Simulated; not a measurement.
# CdIn2Se4: Quadrupolar parameters

The cell is a computed structure from the Materials Project (it need not be an observed phase).

Space group Fd-3m:1 (No. 227); a = 11.5765 Å.

| site | Wyckoff | site symmetry | x | y | z |
| --- | --- | --- | --- | --- | --- |
| Cd | 8a | -43m | 0.5000 | 0.5000 | 0.0000 |
| In | 16d | .-3m | 0.1250 | 0.3750 | 0.8750 |
| Se | 32e | .3m | 0.3655 | 0.3655 | 0.8655 |

One atom of each set is listed; the run and its k-mesh use a cell of 14 atoms with edges of 8.19, 8.19, 8.19 Å.

All values are calculated (DFT, r2SCAN, plane waves and PAW, scalar-relativistic, 500 eV cutoff, Γ-centred 5×5×5 k-points, Fermi–Dirac smearing 0.05 eV), not measured.

C_Q = eQV_zz/h, which is 24.18 MHz for Q = 1 b and V_zz = 10²¹ V/m²; η = (V_xx − V_yy)/V_zz.

115In: I = 9/2, Q = 772.0 mb. Nuclear quadrupole moments: year-2017 set (Pyykkö).

**Question.** Which values are expected at the nuclei?

**Answer.** 

| site | atoms | first shell | V_zz (10²¹ V/m²) | η | C_Q (MHz) |
| --- | --- | --- | --- | --- | --- |
| Cd | 2 | 4 Se at 2.70 Å | 0.00 | – | – |
| In | 4 | 6 Se at 2.79 Å | -1.41 | 0.00 | -26.4 |
| Se | 8 | 1 Cd at 2.70 Å, 3 In at 2.79 Å | 4.89 | 0.00 | – |

An axis of threefold or higher order runs through In and Se, so V_zz lies along it and η is zero. Cd sits on a cubic site, where every gradient vanishes.

Cd, Se have no stable isotope with a ground-state quadrupole moment in the table, so no C_Q is given.

Without spin–orbit coupling (the program notes it for Cd and In) the gradients can shift by some per cent, and by up to a factor of two, as the program warns.

Hardware: 1 thread of Arm Neoverse V2 (aarch64; 8 cores open to the job, memory cap 2.5 GiB, no GPU), a shared host with a load of 0.6 a core. Wall time 82 s, CPU time 82 s, peak memory 1.8 GiB.
